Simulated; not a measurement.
Input and command of a calculation (plane waves; scalar-relativistic PAW potentials unless the input names others):

```yaml
crystal:
  lattice:
    - [7.92566899, 0.0, 0.0]
    - [0.0, 7.92566899, 0.0]
    - [0.0, 0.0, 5.06170199]
  atoms:
    - { symbol: Si, position: [0.0, 0.0, 0.0] }
    - { symbol: Si, position: [0.5, 0.5, 0.5] }
    - { symbol: O, position: [0.3060454862, 0.3060454862, 0.0] }
    - { symbol: O, position: [0.1939545138, 0.8060454862, 0.5] }
    - { symbol: O, position: [0.6939545138, 0.6939545138, 0.0] }
    - { symbol: O, position: [0.8060454862, 0.1939545138, 0.5] }
basis:
  ecutwfc: 420
kpoints:
  mp_grid: { grid: [6, 6, 8] }
hamiltonian:
  xc: pbesol
scf:
  occupations: { method: gaussian, width: 0.02 }
  max_iter: 100
output:
  forces: true
  eigenvalues: true
  stress: true
```

```bash
dft run input.yaml --threads 1 --pin off --max-ram 2560MiB --backend cpu --events-out ev --progress --plain --runs-dir out
```

Abridged log:
```
Pseudopotentials: kind: paw
Pseudopotential: Si, paw, valence charge 4, recommended cutoff 420 eV (normal)
Pseudopotential: O, paw, valence charge 6, recommended cutoff 420 eV (normal)
Functional definition: PBEsol
Crystal: 6 atoms, lattice volume = 317.957 Å³
Basis set: ecut = 420 eV, 6257 PW (Γ), exchange–correlation on 108×108×72 points (8 copies of the dense FFT grid, shifted against one another)
Bands: 22, of which v1, the nominal top of the filled ones, is band 16 counted from 1 (15 counted from 0)
Symmetry: 16 space group operations
Space group: P42/mnm (ITA 136), of the structure as read, at distance tolerance 6.8e-5 Å
k-points: 50 of 288
Initial density: superposition of atomic densities (neutral atoms: chi_scale 0, normalization atom), corrected by the library's trained network
Initial wavefunctions: pseudopotential atomic-orbital guess
Functional: x = pbesol(κ = 0.804, μ = 0.12345679), c = pbesol(β = 0.046)
SCF iter   1: F=—  HF=-3456.942961 eV  |F-HF|=—  |Δ(HF+E_count)|=         —  Δρ=4.16e-2  dr2=4.20e0  ethr=1.77e-3  ⟨swp⟩=7.4  Hψ=5364  notcnv=0
SCF iter   2: F=—  HF=-3456.722592 eV  |F-HF|=—  |Δ(HF+E_count)|=   2.20e-1  Δρ=6.39e-2  dr2=4.13e0  ethr=1.77e-3  ⟨swp⟩=3.0  Hψ=2592  notcnv=0
SCF iter   3: F=—  HF=-3456.568234 eV  |F-HF|=—  |Δ(HF+E_count)|=   1.54e-1  Δρ=2.91e-2  dr2=9.01e-1  ethr=1.77e-3  ⟨swp⟩=2.0  Hψ=1732  notcnv=0  defer=23
SCF iter   4: F=—  HF=-3456.694666 eV  |F-HF|=—  |Δ(HF+E_count)|=   1.26e-1  Δρ=3.66e-2  dr2=1.18e0  ethr=1.77e-3  ⟨swp⟩=3.0  Hψ=1790  notcnv=0  defer=23
SCF iter   5: F=—  HF=-3456.610687 eV  |F-HF|=—  |Δ(HF+E_count)|=   8.40e-2  Δρ=2.38e-2  dr2=6.51e-1  ethr=1.77e-3  ⟨swp⟩=1.6  Hψ=1539  notcnv=0
SCF iter   6: F=—  HF=-3456.572613 eV  |F-HF|=—  |Δ(HF+E_count)|=   3.81e-2  Δρ=2.01e-2  dr2=3.53e-1  ethr=1.77e-3  ⟨swp⟩=1.0  Hψ=1100  notcnv=0
SCF iter   7: F=—  HF=-3456.554772 eV  |F-HF|=—  |Δ(HF+E_count)|=   1.78e-2  Δρ=3.28e-3  dr2=1.61e-2  ethr=1.10e-3  ⟨swp⟩=1.0  Hψ=1100  notcnv=0
SCF iter   8: F=—  HF=-3456.554660 eV  |F-HF|=—  |Δ(HF+E_count)|=   1.13e-4  Δρ=4.35e-3  dr2=1.90e-2  ethr=5.02e-5  ⟨swp⟩=1.3  Hψ=1126  notcnv=0
SCF iter   9: F=—  HF=-3456.554274 eV  |F-HF|=—  |Δ(HF+E_count)|=   3.86e-4  Δρ=2.29e-3  dr2=5.11e-3  ethr=5.02e-5  ⟨swp⟩=1.0  Hψ=1100  notcnv=0
SCF iter  10: F=—  HF=-3456.554011 eV  |F-HF|=—  |Δ(HF+E_count)|=   2.63e-4  Δρ=1.24e-4  dr2=3.10e-5  ethr=1.60e-5  ⟨swp⟩=1.0  Hψ=1100  notcnv=0
SCF iter  11: F=—  HF=-3456.554262 eV  |F-HF|=—  |Δ(HF+E_count)|=   2.51e-4  Δρ=1.50e-4  dr2=2.20e-5  ethr=9.69e-8  ⟨swp⟩=1.0  Hψ=1100  notcnv=0
SCF iter  12: F=-3456.554261 eV  HF=-3456.554261 eV  |F-HF|=6.42e-10  |Δ(HF+E_count)|=   7.77e-7  Δρ=1.88e-6  dr2=7.47e-9  ethr=3.13e-10  ⟨swp⟩=4.4  Hψ=4716  notcnv=0
SCF 1 converged in 12 iterations: F = -3456.554261 eV  dr2 = 7.47e-9
SCF converged after 12 iterations
Free energy (F): -3456.554261 eV
Harris-Foulkes:  -3456.554261 eV  (|F-HF|=6.42e-10)
Internal energy: -3456.527854 eV  (E = F + TS)
E sigma→0 (E₀):  -3456.541058 eV
Entropy (-TS):   -0.026408 eV (-4.401 meV/atom)
Fermi energy:    -4.205849 eV
--- Forces (eV/Å), atoms counted from 1 ---
  atom   1  Si     0.00000000     0.00000000     0.00000000
  atom   2  Si     0.00000000     0.00000000     0.00000000
  atom   3  O      0.31602695     0.31602695     0.00000000
  atom   4  O     -0.31602695     0.31602695     0.00000000
  atom   5  O     -0.31602695    -0.31602695     0.00000000
  atom   6  O      0.31602695    -0.31602695     0.00000000
--- Stress (GPa, compression-positive) ---
       -5.455938       0.000000       0.000000
        0.000000      -5.455938       0.000000
        0.000000       0.000000      -7.225656
  P = ⅓ Tr σ = -6.0458 GPa (-60.458 kbar)
```

**Question.** The run was meant for a cell not far from equilibrium. What should be changed?

**Answer.** The fault is a lattice typed in bohr (lattice vectors times 1.890). Setting it back cures it. The run converged all the same, with an energy at zero smearing 6.0 eV/atom above the reference's, pressure -6.05 GPa, largest force 0.447 eV/Å, no gap on the mesh, so convergence alone doesn't show that an input is right. A reference run of the cell with lattice vectors 4.1941 0.0000 0.0000; 0.0000 4.1941 0.0000; 0.0000 0.0000 2.6785 Å and the atoms in their places converged, and the end of its own relaxation has pressure 0.05 GPa, largest force 0.000 eV/Å, gap on the mesh 5.36 eV.

It took 17 s on 1 thread of Arm Neoverse V2, on a shared host, peak memory 0.58 GiB.